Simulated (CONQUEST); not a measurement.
Runs of CONQUEST 1.3 on GaAgSe2. Symmetry: I-42d, No. 122, tetragonal system. Conventional cell: a = 5.992 Å, b = 5.992 Å, c = 10.883 Å, α = 90.00°, β = 90.00°, γ = 90.00°. Ag (site symmetry -4) is surrounded by 4 Se at 2.66 Å. Se (site symmetry 2) is surrounded by 2 Ga at 2.39 Å and 2 Ag at 2.66 Å. Ga (site symmetry -4) has 4 Se at 2.39 Å as nearest neighbours. 

```csv
level,potentials or basis,cell,k mesh,smearing,SCF tolerance,other keys,gap on the mesh (eV),pressure (GPa),largest force (eV/Å)
PBE,"PseudoDojo NC PBE, DZP, grid cutoff 200 Ha","atoms moved at random, drawn with an rms of 0.05 Å",3 × 3 × 2,fermi-dirac 0.05 eV,1e-06,-,0.71,5.0,1.44
PBE,"PseudoDojo NC PBE, DZP, grid cutoff 150 Ha","atoms moved at random, drawn with an rms of 0.05 Å",3 × 3 × 2,fermi-dirac 0.05 eV,1e-06,-,0.71,5.0,1.45
BLYP,"PseudoDojo NC PBE, SZ, grid cutoff 80 Ha",as given,5 × 5 × 3,methfessel-paxton of order 1 0.1 eV,0.0001,minE.SCTolerance = 1e-4,(a),14.6,0.52
PBE,"PseudoDojo NC PBE, DZP, grid cutoff 300 Ha","atoms moved at random, drawn with an rms of 0.05 Å",3 × 3 × 2,fermi-dirac 0.05 eV,1e-06,-,0.71,5.0,1.44
OLYP,"PseudoDojo NC PBE, DZP, multi-site functions of range 5 bohr, grid cutoff 100 Ha",as given,3 × 3 × 2,fermi-dirac 0.05 eV,1e-06,-,1.59,(b),0.59
```

Alike in all rows: task single point; no spin polarisation.

Task: Estimate the missing entries.

Result: (a) 0.33; (b) 5.9.

Caveats: the basis of atomic orbitals isn't converged, which shifts pressures, moduli and gaps; an odd mesh through Γ misses points on the zone boundary, where band edges often lie (some runs); the box holds several primitive cells, so bands are folded and the points are those of the box's own zone (some runs); the potentials were made for another functional, which shifts forces and pressure (some runs); the atomic basis is small (some runs); multi-site functions contract the basis, which raises the energy a little and makes forces and stress less exact (some runs).

A k mesh can miss the band edges, and the runs leave out spin-orbit coupling on Ag, Ga, Se.

Time and hardware: 5 timed runs behind this needed 34 s to 19 min of wall time each (median 7.4 min), on one thread of AMD EPYC (Zen 3) or Intel Xeon Platinum 8488C (Sapphire Rapids). Of these: OLYP single point, 2.2 min; PBE single point (3 runs), 7.4 to 19 min each. Launch command: `OMP_NUM_THREADS=1 Conquest`. This isn't a like-for-like benchmark. The hosts were shared with other jobs, which can slow a run.
